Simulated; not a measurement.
ScAg:

```
Ag Sc
1.0
     3.41200    0.00000    0.00000
     0.00000    3.41200    0.00000
     0.00000    0.00000    3.41200
Ag Sc
1 1
Direct
  0.00000 0.00000 0.00000
  0.50000 0.50000 0.50000
```

Base run:

* Program: an electronic-structure code
* Functional: PBE
* Potentials or basis: all-electron LAPW, scalar-relativistic
* Cutoff: 215 eV (chosen from the basis error)
* Basis error allowed: 0.001 eV/atom
* k mesh: 8 × 8 × 8
* Occupations: gaussian, width 0.05 eV
* Spin: no spin polarisation

Its results: band gap on the k mesh none (metal or under the smearing width); pressure 1.7 GPa.

Task: The run is repeated on the same cell with these changes: functional from PBE to RPBE; occupations from gaussian, width 0.05 eV to gaussian, width 0.1 eV. What comes out?

Result: Band gap on the k mesh none (metal or under the smearing width); pressure 4.7 GPa.

Wall-clock times with 2 atoms in the input: PBE single point, 9.1 s; RPBE single point, 9.1 s. They ran on one thread of Arm Neoverse V1. The times give a sense of scale, and aren't a controlled comparison. The hosts were shared, and the program was a development build.
